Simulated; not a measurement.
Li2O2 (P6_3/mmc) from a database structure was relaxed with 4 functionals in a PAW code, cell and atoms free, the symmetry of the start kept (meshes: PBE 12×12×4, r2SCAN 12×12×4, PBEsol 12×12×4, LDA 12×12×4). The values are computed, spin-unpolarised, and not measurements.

The r2SCAN result:
```
Li O
1.0
     3.11182    0.00000    0.00000
    -1.55591    2.69491    0.00000
     0.00000    0.00000    7.59540
Li O
4 4
Cartesian
  0.0000 0.0000 0.0000
  0.0000 0.0000 3.7977
  0.0000 1.7966 1.8989
  1.5559 0.8983 5.6966
  0.0000 1.7966 4.9325
  1.5559 0.8983 1.1348
  1.5559 0.8983 2.6629
  0.0000 1.7966 6.4606
```

It is hexagonal, P6_3/mmc (No. 194); a = 3.112 Å, c = 7.595 Å in the conventional setting, 7.96 Å³ an atom. Li has 6 O at 2.12 Å; Li has 6 O at 1.95 Å; O has 1 O at 1.53 Å and 6 Li at 1.95–2.12 Å.

Task: How does the cell change with PBEsol?

Result: a = 3.123 Å, c = 7.565 Å; the volume differs by +0.3 % from r2SCAN's. Li is surrounded by 6 O at 2.13 Å; Li is surrounded by 6 O at 1.96 Å; O is surrounded by 1 O at 1.52 Å and 6 Li at 1.96–2.13 Å.

Task: What lattice does LDA give?

Result: a = 3.060 Å, c = 7.411 Å; the volume differs by -5.7 % from r2SCAN's. Li is surrounded by 6 O at 2.08 Å; Li is surrounded by 6 O at 1.92 Å; O is surrounded by 1 O at 1.51 Å and 6 Li at 1.92–2.08 Å.

Task: Held at the r2SCAN cell, what mean stress do LDA and PBE find, and does its sign point to their own minimum?

Result: Yes. LDA -5.31 GPa, and its relaxed volume is -5.7 % from r2SCAN's; PBE +3.94 GPa, and its relaxed volume is +4.4 % from r2SCAN's. Compression counts positive, so a positive stress asks for a larger cell.

Wall time of the runs with 8 atoms in the input: LDA single point, 1.3 s; PBE band structure, 1.8 s; PBEsol relaxation, 10 s; PBE relaxation, 11 s; LDA relaxation, 12 s; r2SCAN relaxation, 16 s. They ran on 4 threads of Intel Xeon Platinum 8488C (Sapphire Rapids). Launch command: `dft run input.yaml --threads 4 --pin off --max-ram 7372MiB --backend cpu --events-out ev --progress --plain --runs-dir out`. This isn't a like-for-like benchmark. The hosts were shared with other jobs. The program was a development build.
